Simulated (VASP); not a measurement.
Wanted: the native input for a VASP 6.6.1 run.

```
Task                   : electric field gradients
Functional             : LDA
Potentials or basis    : VASP PAW LDA potentials, release 64 (Ga_d, N)
Cutoff                 : 520 eV
k mesh                 : 11 × 11 × 11
Occupations            : gaussian, width 0.02 eV
Spin                   : no spin polarisation
Further INCAR settings : ALGO = Normal; EDIFF = 1e-08
```

The structure of GaN lies in POSCAR:

```
GaN
1.0
    0.1762338800      2.1539029300      2.1171775100
    2.4553356000      0.1589258100      2.1344855800
    2.4741068700      2.1899822700      0.1401545300
Ga N
1 1
Direct
    0.9615268000      0.0024705200      0.0485925200
    0.7884732000      0.7475294800      0.7014074800
```

The cell comes from a database or a generator and needn't be the stable form of this composition.

The cell isn't the ideal one: all atoms moved at random, sigma 0.15 Å a component, cell strained at random, sigma 0.06.

One way to write it, as run:

INCAR

```
  PREC = Accurate
  ENCUT = 520
  EDIFF = 1E-8
  ISMEAR = 0
  SIGMA = 0.02
  LREAL = False
  LASPH = True
  NELM = 80
  ALGO = Normal
  ISIF = 2
  LWAVE = False
  LCHARG = False
  GGA = CA
  LEFG = True
```

KPOINTS

```
regular mesh
0
Gamma
  11 11 11
```

Potentials or basis: VASP PAW LDA potentials, release 64 (Ga_d, N).

The run is started by

```sh
$ cat potpaw_LDA.64/Ga_d/POTCAR potpaw_LDA.64/N/POTCAR > POTCAR
$ mpirun -np 1 vasp_std > vasp.out
```

It gave:

```yaml
Pressure: 42.4 GPa
Largest_force: 8.000 eV/Å
Band_gap_on_the_k_mesh: 1.74 eV, direct
```

Caveat: so large a pressure means that the cell lies far from this level's equilibrium, or that cutoff or potentials fall short; an odd mesh through Γ misses points on the zone boundary, where band edges often lie; forces of over 1 eV/Å show positions far from the minimum, so gaps and moduli don't describe the material at rest.

Wall time 2.3 min on 1 thread of Intel(R) Xeon(R) Platinum 8259CL CPU @ 2.50GHz (Skylake/Cascade Lake), with other jobs on the host, peak memory 0.29 GiB.
